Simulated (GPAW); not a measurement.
Crystal: TiTe2.

```
CELL_PARAMETERS angstrom
3.77700 0.00000 0.00000
-1.88850 3.27098 0.00000
0.00000 0.00000 6.49800
ATOMIC_POSITIONS crystal
Te 0.33333 0.66667 0.73720
Te 0.66667 0.33333 0.26280
Ti 0.00000 0.00000 0.00000
```

| Item | Value |
| --- | --- |
| Program | GPAW 26.7.0 |
| Task | relaxation of cell and atoms |
| Functional | PBEsol |
| Potentials or basis | PAW data sets generated in the run's folder for this functional |
| Cutoff | 600 eV |
| Basis | pw |
| k mesh | 7 × 7 × 4 |
| Occupations | fermi-dirac, width 0.05 eV |
| Spin | no spin polarisation |

At the start: pressure -2.6 GPa; volume 26.76 Å³/atom.

Task: How do energy, volume and symmetry change on relaxing?

Result: Over 9 steps the energy falls by 9.7 meV/atom and the volume is 25.17 Å³/atom (-5.9 %); space group P-3m1 (No. 164, to 0.05 Å).

Step by step:
```csv
step,energy change (eV),largest force (eV/Å),pressure (GPa),volume (Å³)
1,0.0000,0.1506,-2.64,80.28
2,-0.0076,0.0802,-2.19,79.78
3,-0.0208,0.2134,-0.18,77.61
4,-0.0218,0.2016,-0.16,77.48
5,-0.0276,0.0124,-0.01,75.74
6,-0.0278,0.0122,-0.03,75.77
7,-0.0289,0.0079,-0.15,75.88
8,-0.0292,0.0028,-0.13,75.72
9,-0.0290,0.0003,-0.04,75.51
```

Final structure:
```
CELL_PARAMETERS angstrom
3.70458 0.00000 0.00000
-1.85229 3.20826 0.00000
0.00000 0.00000 6.35304
ATOMIC_POSITIONS crystal
Te 0.33333 0.66667 0.73080
Te 0.66667 0.33333 0.26920
Ti 0.00000 0.00000 0.00000
```

Caveat: the real-space grid changes only in steps as the cell moves; this functional lacks dispersion, which binds the layers, so the pressure and a relaxed spacing across them are unreliable.

Cost: the PBEsol cell relaxation behind this (3 atoms in its input) needed 4.5 min (wall time) on one thread of Intel Xeon Platinum 8488C (Sapphire Rapids). The host was shared with other jobs, which can slow a run.
